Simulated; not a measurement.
# TaP: equation of state with PBE

Crystal: TaP.

```
Ta P
1.0
    -1.66500    1.66500    5.69500
     1.66500   -1.66500    5.69500
     1.66500    1.66500   -5.69500
Ta P
2 2
Direct
  0.75000 0.25000 0.50000
  0.00000 0.00000 0.00000
  0.25000 0.75000 0.50000
  0.50000 0.50000 0.00000
```

Measurements of this composition are mostly on another form, of space group No. 109.

```json
{
  "Program": "unnamed code",
  "Task": "equation of state",
  "Functional": "PBE",
  "Potentials or basis": "built-in PAW",
  "Cutoff": "420 eV",
  "Density cutoff": "1680 eV",
  "k mesh": "11 × 11 × 11",
  "Occupations": "fermi-dirac, width 0.05 eV",
  "Spin": "no spin polarisation"
}
```

```
Equilibrium volume                        : 17.33 Å³/atom (rough: see the caveat)
Bulk modulus at fixed shape and positions : 165 GPa (rough)
```

Energy against volume, from the lowest point:
| volume (Å³/atom) | energy (meV/atom) |
| --- | --- |
| 14.841 | 227.01 |
| 15.156 | 164.31 |
| 15.472 | 112.80 |
| 15.788 | 71.49 |
| 16.104 | 39.46 |
| 16.419 | 15.88 |
| 16.735 | 0.00 |

All runs of the series together: 49 s on 2 threads of Arm Neoverse V1, with other jobs on the host.

Caveat: the minimum lies near or beyond the end of the volumes run; the cell was scaled at fixed shape and fractional positions, which overstates the stiffness of a crystal with free parameters, most of all of layers and chains. Spin-orbit coupling is left out, which matters for the levels of Ta.
